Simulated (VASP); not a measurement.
# GaP (P6_3mc) in VASP: notebook

One crystal, GaP, is run at these levels: RPBE+D3(BJ), RPBE+D4; tasks: relaxation of cell and atoms.

Program: VASP 6.6.1. These are calculated values, not measurements. Logs are shortened: lines on timing, memory, paths and dates and some standing lists are left out, and cuts for length are marked.

## (1) The structure

The structure is hexagonal, space group P6_3mc (No. 186). The conventional cell has a = 3.842 Å, b = 3.842 Å, c = 6.333 Å, α = 90.00°, β = 90.00°, γ = 120.00°. Around Ga (site symmetry 3m) lie 4 P at 2.36 to 2.37 Å. P (site symmetry 3m) is surrounded by 4 Ga at 2.36 to 2.37 Å.

Measurements of this composition are mostly on another form, of space group No. 216.

## (2) Relaxation of cell and atoms, RPBE+D3(BJ)

The input, INCAR:

```
SYSTEM = GaP
PREC = Accurate
ENCUT = 600
EDIFF = 1E-6
ISMEAR = -1
SIGMA = 0.05
LREAL = .False.
LASPH = .True.
NELM = 80
ALGO = Normal
ISIF = 3
LWAVE = .False.
LCHARG = .False.
GGA = RP
IVDW = 12
IBRION = 2
NSW = 60
EDIFFG = -0.02
```

The input, KPOINTS:

```
regular mesh
0
Gamma
  8 8 4
  0 0 0
```

The input, POSCAR:

```
GaP
1.0
    3.8417188846      0.0000000000      0.0000000000
   -1.9208594423      3.3270261483      0.0000000000
    0.0000000000      0.0000000000      6.3329327300
Ga P
2 2
Direct
    0.3333333333      0.6666666667      0.0000544900
    0.6666666667      0.3333333333      0.5000544900
    0.3333333333      0.6666666667      0.3739455100
    0.6666666667      0.3333333333      0.8739455100
```

Potentials or basis: VASP PAW PBE potentials, release 64 (Ga_d, P).

On the command line:

```console
cat potpaw_PBE.64/Ga_d/POTCAR potpaw_PBE.64/P/POTCAR > POTCAR
mpirun -np 1 vasp_std > vasp.out
```

OUTCAR:

```text
SYSTEM = GaP
   PREC = Accurate
   ENCUT = 600
   EDIFF = 1E-6
   ISMEAR = -1
   LREAL = .False.
   LASPH = .True.
   NELM = 80
   ISIF = 3
   GGA = RP
   IVDW = 12
   IBRION = 2
   NSW = 60
   EDIFFG = -0.02
 IVDW          = 12

 ion  position               nearest neighbor table
   1  0.333  0.667  0.000-   4 2.36   4 2.36   4 2.36   3 2.37
   2  0.667  0.333  0.500-   3 2.36   3 2.36   3 2.36   4 2.37
   3  0.333  0.667  0.374-   2 2.36   2 2.36   2 2.36   1 2.37
   4  0.667  0.333  0.874-   1 2.36   1 2.36   1 2.36   2 2.37

  LATTYP: Found a hexagonal cell.
 ALAT       =     3.8417188846
 C/A-ratio  =     1.6484633364

  Lattice vectors:

 A1 = (   3.8417188846,   0.0000000000,   0.0000000000)
 A2 = (  -1.9208594423,   3.3270261483,   0.0000000000)
 A3 = (   0.0000000000,   0.0000000000,   6.3329327300)

Analysis of symmetry for initial positions (statically):
=====================================================================
 Subroutine PRICEL returns:
 Original cell was already a primitive cell.

 Routine SETGRP: Setting up the symmetry group for a
 hexagonal supercell.

 Subroutine GETGRP returns: Found 12 space group operations
 (whereof  6 operations were pure point group operations)
 out of a pool of 24 trial point group operations.

The static configuration has the point symmetry C_3v.
 The point group associated with its full space group is C_6v.

Analysis of symmetry for dynamics (positions and initial velocities):
=====================================================================
 Subroutine PRICEL returns:
 Original cell was already a primitive cell.

 Routine SETGRP: Setting up the symmetry group for a
 hexagonal supercell.

 Subroutine GETGRP returns: Found 12 space group operations
 (whereof  6 operations were pure point group operations)
 out of a pool of 24 trial point group operations.

The dynamic configuration has the point symmetry C_3v.
 The point group associated with its full space group is C_6v.

 Subroutine INISYM returns: Found 12 space group operations
 (whereof  6 operations are pure point group operations),
 and found     1 'primitive' translations

----------------------------------------------------------------------------------------

                                     Primitive cell

  volume of cell :      80.9444

  direct lattice vectors                    reciprocal lattice vectors
     3.841718885  0.000000000  0.000000000     0.260300150  0.150284361  0.000000000
    -1.920859442  3.327026148  0.000000000     0.000000000  0.300568723  0.000000000
     0.000000000  0.000000000  6.332932730     0.000000000  0.000000000  0.157904725

  length of vectors
     3.841718885  3.841718885  6.332932730     0.300568723  0.300568723  0.157904725

  position of ions in fractional coordinates (direct lattice)
     0.333333333  0.666666667  0.000054490
     0.666666667  0.333333333  0.500054490
     0.333333333  0.666666667  0.373945510
     0.666666667  0.333333333  0.873945510

  ion indices of the primitive-cell ions
   primitive index   ion index
                 1           1
                 2           2
                 3           3
                 4           4

----------------------------------------------------------------------------------------

 KPOINTS: regular mesh

Automatic generation of k-mesh.
 Grid dimensions read from file:
 generate k-points for:    8    8    4

 Generating k-lattice:

  Cartesian coordinates                     Fractional coordinates (reciprocal lattice)
     0.032537519  0.018785545  0.000000000     0.125000000 -0.000000000  0.000000000
     0.000000000  0.037571090  0.000000000     0.000000000  0.125000000  0.000000000
     0.000000000  0.000000000  0.039476181     0.000000000  0.000000000  0.250000000

  Length of vectors
     0.037571090  0.037571090  0.039476181

  Shift w.r.t. Gamma in fractional coordinates (k-lattice)
     0.000000000  0.000000000  0.000000000

 Subroutine IBZKPT returns following result:
 ===========================================

 Found     30 irreducible k-points:

 Following reciprocal coordinates:
            Coordinates               Weight
  0.000000  0.000000  0.000000      1.000000
  0.125000  0.000000  0.000000      6.000000
  0.250000  0.000000  0.000000      6.000000
  0.375000  0.000000  0.000000      6.000000
  0.500000  0.000000  0.000000      3.000000
  0.125000  0.125000  0.000000      6.000000
[... 16 lines left out ...]
  0.250000  0.000000  0.500000      6.000000
  0.375000  0.000000  0.500000      6.000000
 [... further k-points ...]
   k-points           NKPTS =     30   k-points in BZ     NKDIM =     30   number of bands    NBANDS=     22
   number of dos      NEDOS =    301   number of ions     NIONS =      4
   total plane-waves  NPLWV =  55296
   dimension x,y,z NGX =    32 NGY =   32 NGZ =   54
   dimension x,y,z NGXF=    64 NGYF=   64 NGZF=  108
   ions per type =               2   2
   NGX,Y,Z   is equivalent  to a cutoff of  13.85, 13.85, 14.18 a.u.
   NGXF,Y,Z  is equivalent  to a cutoff of  27.70, 27.70, 28.35 a.u.
 SYSTEM =  GaP
   PREC   = accura    normal or accurate (medium, high low for compatibility)
   ISTART =      0    job   : 0-new  1-cont  2-samecut
   ICHARG =      2    charge: 1-file 2-atom 10-const
   ISPIN  =      1    spin polarized calculation?
   LNONCOLLINEAR =      F non collinear calculations
   LSORBIT =      F    spin-orbit coupling
   LASPH  =      T    aspherical Exc in radial PAW
   ENCUT  =  600.0 eV  44.10 Ry    6.64 a.u.   7.67  7.67 12.65*2*pi/ulx,y,z
   NELM   =     80;   NELMIN=  2; NELMDL= -5     # of ELM steps
   EDIFF  = 0.1E-05   stopping-criterion for ELM
   LREAL  =      F    real-space projection
   EDIFFG = -.2E-01   stopping-criterion for IOM
   NSW    =     60    number of steps for IOM
   IBRION =      2    ionic relax: 0-MD 1-quasi-New 2-CG
   NFREE  =      1    steps in history (QN), initial steepest desc. (CG)
   ISIF   =      3    stress and relaxation
   ISYM   =      2    0-nonsym 1-usesym 2-fastsym
   POTIM  = 0.5000    time-step for ionic-motion
   TEBEG  =    0.0;   TEEND  =   0.0 temperature during run
   PSTRESS=    0.0 pullay stress
   NELECT =      36.0000    total number of electrons
   NUPDOWN=      -1.0000    fix difference up-down
   EMIN   =  10.00;   EMAX   =-10.00  energy-range for DOS
   EFERMI =   0.00;   METHOD = LEGACY
   ISMEAR =    -1;   SIGMA  =   0.05  broadening in eV -4-tet -1-fermi 0-gaus
   EFERMI_NEDOS =   21; number of points for ismear=-14 and -15
   IALGO  =     38    algorithm
   IMIX   =      4    mixing-type and parameters
     AMIX     =   0.40;   BMIX     =  1.00
     AMIX_MAG =   1.60;   BMIX_MAG =  1.00
  volume/ion in A,a.u.               =      20.24       136.56
  Fermi-wavevector in a.u.,A,eV,Ry     =   1.249626  2.361451 21.246389  1.561566
  Thomas-Fermi vector in A             =   2.383658
   LORBIT       =      0    0 simple, 1 ext, 2 COOP (PROOUT), +10 PAW based schemes
   GGA     = RP    functional components
   LHFCALC =     F    Hartree Fock is set to
   AEXX    =    0.0000 exact exchange contribution
   IVDW    =    12    specifies the selected vdW correction
   LEPSILON=     F    determine dielectric tensor
   LRPA    =     F    only Hartree local field effects (RPA)
 conjugate gradient relaxation of ions
 non-spin polarized calculation
  energy-cutoff  :      600.00
  volume of cell :       80.94
 maximum number of plane-waves:      2743
 NGX is ok and might be reduce to    32
   NGX = 15   NGY = 15   NGZ = 25

--------------------------------------- Ionic step        1  -------------------------------------------

 number of electron      36.0000003 magnetization

 Free energy of the ion-electron system (eV)
  ---------------------------------------------------
  ext. energy  EPLUGINS =         0.00000000
  ---------------------------------------------------
  free energy    TOTEN  =       -16.82331442 eV

  energy without entropy =      -16.82331441  energy(sigma->0) =      -16.82331441

 E-fermi :   5.5847     XC(G=0):  -9.6584

 val. band max:        4.8455170721   @ k =   0.0000   0.0000   0.0000
 cond. band min:       6.3024756590   @ k =   0.0000   0.0000   0.0000
 fundamental gap:      1.4569585869
 Fermi energy:         5.5847318621

 k-point     1 :       0.0000    0.0000    0.0000
  band No.  band energies     occupation
      1      -9.8807      2.00000
      2      -9.7986      2.00000
      3      -9.7942      2.00000
      4      -9.7942      2.00000
      5      -9.7798      2.00000
      6      -9.7798      2.00000
[... 14 lines left out ...]
     21       8.5311      0.00000
     22       8.5311      0.00000
[... 643 lines left out ...]
 POSITION                                       TOTAL-FORCE (eV/Angst)
 -----------------------------------------------------------------------------------
     -0.00000      2.12527      6.05251         0.000000      0.000000      0.012912
      1.84054      1.06263      3.02614         0.000000      0.000000      0.012912
     -0.00000      2.12527      2.26396        -0.000000     -0.000000     -0.012912
      1.84054      1.06263      5.29033        -0.000000     -0.000000     -0.012912
 -----------------------------------------------------------------------------------
    total drift:                               -0.000000     -0.000000      0.000160

  FREE ENERGIE OF THE ION-ELECTRON SYSTEM (eV)
  ---------------------------------------------------
  free  energy   TOTEN  =       -22.1027897724 eV

  energy  without entropy=      -22.1027897374  energy(sigma->0) =      -22.10278975

--------------------------------------- Ionic step        3  -------------------------------------------

 number of electron      36.0000001 magnetization

 Free energy of the ion-electron system (eV)
  ---------------------------------------------------
  ext. energy  EPLUGINS =         0.00000000
  ---------------------------------------------------
  free energy    TOTEN  =       -16.43975912 eV

  energy without entropy =      -16.43975911  energy(sigma->0) =      -16.43975911

 E-fermi :   6.5196     XC(G=0): -10.0832

 val. band max:        5.8052235515   @ k =   0.0000   0.0000   0.0000
 cond. band min:       7.2664023961   @ k =   0.5000   0.0000   0.0000
 fundamental gap:      1.4611788446
 Fermi energy:         6.5196432450

 k-point     1 :       0.0000    0.0000    0.0000
  band No.  band energies     occupation
      1      -9.1475      2.00000
      2      -9.0287      2.00000
      3      -9.0222      2.00000
      4      -9.0222      2.00000
      5      -9.0033      2.00000
      6      -9.0033      2.00000
[... 14 lines left out ...]
     21       9.4118      0.00000
     22       9.4118      0.00000
[... 601 lines left out ...]
 POSITION                                       TOTAL-FORCE (eV/Angst)
 -----------------------------------------------------------------------------------
     -0.00000      2.15463      6.14141         0.000000      0.000000      0.006196
      1.86597      1.07732      3.07068         0.000000      0.000000      0.006196
     -0.00000      2.15463      2.29696        -0.000000     -0.000000     -0.006196
      1.86597      1.07732      5.36769        -0.000000     -0.000000     -0.006196
 -----------------------------------------------------------------------------------
    total drift:                               -0.000000      0.000000     -0.000470

  FREE ENERGIE OF THE ION-ELECTRON SYSTEM (eV)
  ---------------------------------------------------
  free  energy   TOTEN  =       -22.1433849701 eV

  energy  without entropy=      -22.1433849538  energy(sigma->0) =      -22.14338496

 reached required accuracy - stopping structural energy minimisation
```

Wall time 78 s (1 thread of Intel Xeon 6975P-C (Granite Rapids), shared host); peak memory 0.27 GiB.

Results:

| Quantity | Value |
| --- | --- |
| Free energy | -22.1434 eV |
| Relaxed volume | 18.52 Å³/atom |
| Relaxed cell | a = 3.732 Å, b = 3.732 Å, c = 6.141 Å, α = 90.00°, β = 90.00°, γ = 120.00° |
| Space group after relaxing (to 0.05 Å) | P6_3mc (No. 186) |
| Energy gained by relaxing | 40.8 meV/atom |
| Ionic steps | 3 |
| Pressure after relaxing | 0.0 GPa |
| Largest force after relaxing | 0.006 eV/Å |
| Band gap on the k mesh | 1.46 eV, indirect (least direct gap 1.66 eV) |
| Dispersion energy per atom | -1.426 eV |

Forces in eV/Å, atoms in the order of the input:
```
Ga   0.000  0.000  0.006
Ga   0.000  0.000  0.006
P    0.000  0.000 -0.006
P    0.000  0.000 -0.006
```

The path:
| step | energy change (eV) | largest force (eV/Å) | pressure (GPa) | volume (Å³) |
| --- | --- | --- | --- | --- |
| 1 | 0.0000 | 0.0123 | -7.00 | 80.94 |
| 2 | -0.1225 | 0.0129 | 4.43 | 71.03 |
| 3 | -0.1631 | 0.0062 | 0.00 | 74.07 |

Final structure:
```cif
data_structure
_symmetry_space_group_name_H-M 'P 1'
_symmetry_Int_Tables_number 1
_cell_length_a 3.7319
_cell_length_b 3.7319
_cell_length_c 6.1415
_cell_angle_alpha 90.000
_cell_angle_beta 90.000
_cell_angle_gamma 120.000
_cell_volume 74.07
loop_
_atom_site_label
_atom_site_type_symbol
_atom_site_fract_x
_atom_site_fract_y
_atom_site_fract_z
_atom_site_occupancy
Ga1 Ga 0.33333 0.66667 0.99999 1
Ga2 Ga 0.66667 0.33333 0.49999 1
P1 P 0.33333 0.66667 0.37401 1
P2 P 0.66667 0.33333 0.87401 1
```

Levels at points of the mesh, in eV from the valence-band top:
| k point | band 15 | band 16 | band 17 | band 18 | band 19 | band 20 | band 21 | band 22 |
| --- | --- | --- | --- | --- | --- | --- | --- | --- |
| (0.00, 0.00, 0.00) | -1.40 | -0.20 | 0.00 | 0.00 | 1.66 | 2.72 | 3.61 | 3.61 |
| (0.50, 0.00, 0.00) | -4.66 | -3.08 | -2.79 | -1.35 | 1.46 | 3.18 | 3.85 | 4.60 |
| (0.00, 0.00, 0.50) | -0.80 | -0.80 | -0.80 | -0.80 | 2.48 | 2.48 | 4.41 | 4.41 |
| (0.50, 0.00, 0.50) | -2.40 | -2.40 | -2.36 | -2.36 | 1.82 | 1.82 | 2.95 | 2.95 |

Caveat: the PAW data sets were made with another functional, which shifts forces and pressure a little. A k mesh can miss the band edges.

[end of part 1 of 2]
